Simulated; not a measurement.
TaS2:

```
Ta S
1.0
     1.66881    0.96349    6.32841
    -1.66881    0.96349    6.32841
     0.00000   -1.92698    6.32841
Ta S
1 2
Direct
  0.16675 0.16675 0.16675
  0.41845 0.41845 0.41845
  0.58181 0.58181 0.58181
```

Measurements of this composition are mostly on another form, of space group No. 194.

Below is the output of the program for this cell. Logs are shortened: lines on timing, memory, paths and dates and some standing lists are left out, and cuts for length are marked.

```text
Warning: RAYON_NUM_THREADS=2 ignored (pool sized by the plan → 2); use --threads N
basis.fft_grid_basis auto: the FFT boxes are laid along the combinations [[1, 0, -1], [0, 1, -1], [0, 0, 1]] of the cell's own vectors, 3.338, 3.338 and 6.615 Å long. The dense box has 24×24×45 points. Along the cell's own vectors, as sized, it would have 45×45×45, 3.52 times as many. Of the 6 symmetry operations that the crystal satisfies within crystal.symmetry.tolerance (time reversal apart; of a slab, those that keep its plane) the dense box along the cell's own vectors carries 6, and the one as laid loses 4 of those. basis.fft_grid_basis: typed keeps the cell's own vectors: state it where this run's energies or levels are differenced outside the engine with another run's, or held beside a run that keeps those vectors.
Engine: dft, x86_64-unknown-linux-gnu
Pseudopotentials: kind: paw
Pseudopotential: Ta, paw, valence charge 13, recommended cutoff 420 eV (normal), Ta.paw
Pseudopotential: S, paw, valence charge 6, recommended cutoff 420 eV (normal), S.paw
Functional definition: PBE
  parameter kappa = 0.804
  parameter beta = 0.06672455060314922
  exchange = pbe_x(kappa = kappa, mu = beta*pi^2/3)
  correlation = pbe_c(beta = beta)
Crystal: 3 atoms, lattice volume = 61.052 Å³
Basis set: ecut = 420 eV, 1215 PW (Γ), FFT grids on a1−a3, a2−a3, a3, exchange–correlation on 48×48×90 points (8 copies of the dense FFT grid, shifted against one another)
Bands: 17, of which v1, the nominal top of the filled ones, is band 13 counted from 1 (12 counted from 0)
Symmetry: 6 space group operations
Space group: R3m (ITA 160), of the structure as read, at distance tolerance 3.9e-5 Å
k-points: 85 of 729 (time reversal used)
Non-local potential: Ta, projectors of the file, l = 0: 3, l = 1: 2, l = 2: 2, l = 3: 1
Non-local potential: S, projectors of the file, l = 0: 2, l = 1: 2, l = 2: 2
PAW form: soft (Blöchl's): semilocal exchange-correlation on the pseudo side does not see the compensation charge
PAW one-centre angular grid: Ta, 590 points (default); XC on 64 Gauss nodes
PAW one-centre angular grid: S, 110 points (default); XC on 64 Gauss nodes
Initial density: superposition of atomic densities (neutral atoms: chi_scale 0, normalization atom), corrected by the library's trained network
Initial wavefunctions: pseudopotential atomic-orbital guess
Functional: x = pbe(κ = 0.804, μ = 0.2195149727645171), c = pbe(β = 0.06672455060314922)
SCF iter   1: F=—  HF=-11739.545697 eV  |F-HF|=—  |Δ(HF+E_count)|=         —  Δρ=3.28e-3  dr2=2.25e-3  ethr=1.77e-3  ⟨swp⟩=6.0  Hψ=8553  notcnv=0
preconditioner: auto → LDOS  [metal: Δε(μ)=0.014 eV  Ē_g=8.729 eV  σ=0.021 eV  W_gap=0.35  n_scr=16 (ndim 8)  ℏωp=19.6 eV  f_vac=0.029  D(μ)=4.38/eV (n_scr^D=42)  β→1.0]
SCF iter   2: F=—  HF=-11739.550204 eV  |F-HF|=—  |Δ(HF+E_count)|=   4.51e-3  Δρ=6.70e-4  dr2=2.62e-4  ethr=8.99e-6  ⟨swp⟩=2.0  Hψ=3222  notcnv=0  defer=39
SCF iter   3: F=—  HF=-11739.550243 eV  |F-HF|=—  |Δ(HF+E_count)|=   3.97e-5  Δρ=2.95e-4  dr2=8.18e-5  ethr=1.05e-6  ⟨swp⟩=2.5  Hψ=2450  notcnv=0  defer=39
SCF iter   4: F=—  HF=-11739.550120 eV  |F-HF|=—  |Δ(HF+E_count)|=   1.23e-4  Δρ=9.89e-5  dr2=5.07e-6  ethr=3.27e-7  ⟨swp⟩=2.0  Hψ=1934  notcnv=0  defer=39
SCF iter   5: F=—  HF=-11739.550121 eV  |F-HF|=—  |Δ(HF+E_count)|=   1.04e-6  Δρ=2.82e-5  dr2=9.42e-7  ethr=2.03e-8  ⟨swp⟩=2.8  Hψ=2353  notcnv=0  defer=39
SCF iter   6: F=-11739.550121 eV  HF=-11739.550121 eV  |F-HF|=4.37e-8  |Δ(HF+E_count)|=   1.62e-9  Δρ=6.95e-6  dr2=6.44e-8  ethr=4.00e-10  ⟨swp⟩=5.6  Hψ=6504  notcnv=0
SCF 1 converged in 6 iterations: F = -11739.550121 eV  dr2 = 6.44e-8
  greatest PAW one-centre occupation: 0.999 electrons in one spin orbital (limit 2), on the Ta atom at site 0 (counted from 0), in its partial waves of l = 0
SCF converged after 6 iterations
Free energy (F): -11739.550121 eV
Harris-Foulkes:  -11739.550121 eV  (|F-HF|=4.37e-8)
Internal energy: -11739.549220 eV  (E = F + TS)
E sigma→0 (E₀):  -11739.549670 eV
Entropy (-TS):   -0.000901 eV (-0.300 meV/atom)
Fermi energy:    8.814564 eV
--- Per-component energies (eV) ---
  E_band       = -209.242914
  E_kinetic    = 580.182881
  E_local      = -1584.444683  (includes V_loc(G=0)·N_el)
  E_nonlocal   = 71.150889
  E_hartree    = 613.248833
  E_xc         = -413.185912
  E_vxc        = -379.578199  (∫ρ·V_xc dr)
  E_paw        = -9597.244764  (= ΣΔE_a)
  E_vpaw       = -123.046357  (= ΣTr[D̂ρ^β])
  E_aug_tail   = 0.000160  (compensation charges beyond the density's cutoff)
  E_ewald      = -1409.256625
  E_smearing   = -0.000901  (= −TS)
  E_closure    = -0.000000  (closes the sum)
  Σ components = -11739.550121   (vs F -11739.550121, Δ=0.00e0)
--- Forces (eV/Å), atoms counted from 1 ---
  atom   1  Ta     0.00000000     0.00000000     0.00092536
  atom   2  S      0.00000000     0.00000000    -0.19550316
  atom   3  S      0.00000000    -0.00000000     0.19435364
  max |Σ_I F_I| component: 2.24e-4 eV/Å
--- Stress (GPa, compression-positive) ---
        0.725431       0.000000       0.000000
        0.000000       0.725431      -0.000000
        0.000000      -0.000000       2.605624
  P = ⅓ Tr σ = 1.3522 GPa (13.522 kbar)
--- Band table (eV; the first three rows and the last of 85) ---
  k-point 0: bands = ["-59.0984", "-25.6165", "-25.5068", "-25.5068", "-5.2788", "-3.4726", "2.8702", "6.3643", "6.3643", "7.4824", "7.4824", "8.3501", "9.6139", "12.0681", "12.0681", "12.2871", "12.2871"]
  k-point 1: bands = ["-59.0968", "-25.6097", "-25.5424", "-25.5150", "-5.1068", "-3.4344", "3.0867", "5.8702", "6.5196", "6.9538", "7.2146", "8.3931", "9.5440", "11.8983", "12.1235", "12.1808", "12.4283"]
  k-point 2: bands = ["-59.0928", "-25.6315", "-25.5927", "-25.5355", "-4.6429", "-3.3313", "3.6127", "4.9218", "6.0250", "6.6670", "6.9119", "8.1183", "9.0569", "11.6881", "12.0568", "12.5813", "13.1305"]
  k-point 84: bands = ["-59.0968", "-25.6098", "-25.5424", "-25.5150", "-4.9606", "-3.6986", "3.8905", "5.8476", "6.2309", "6.4977", "7.2514", "7.5534", "9.9923", "12.0443", "12.0735", "12.2914", "12.4999"]
```

Q: What input gives this log?

A: Single point with PBE, no spin polarisation. The files as run (others can give the same):

input.yaml
```yaml
crystal:
  lattice:
    - [1.6688130158, 0.9634896439, 6.328413583]
    - [-1.6688130158, 0.9634896439, 6.328413583]
    - [0.0, -1.9269792878, 6.328413583]
  atoms:
    - { symbol: Ta, position: [0.16674899, 0.16674899, 0.16674899] }
    - { symbol: S, position: [0.41844593, 0.41844593, 0.41844593] }
    - { symbol: S, position: [0.58180508, 0.58180508, 0.58180508] }
hamiltonian:
  xc: pbe
  pseudopotentials: { kind: paw }
kpoints:
  mp_grid: { grid: [9, 9, 9] }
scf:
  occupations: { method: gaussian, width: 0.021 }
output:
  forces: true
  stress: true
  eigenvalues: true
```

Potentials or basis: built-in PAW.
Launch:
```bash
$ dft run input.yaml --threads 2 --pin off --max-ram 5632MiB --backend cpu --events-out ev --progress --plain --runs-dir out
```
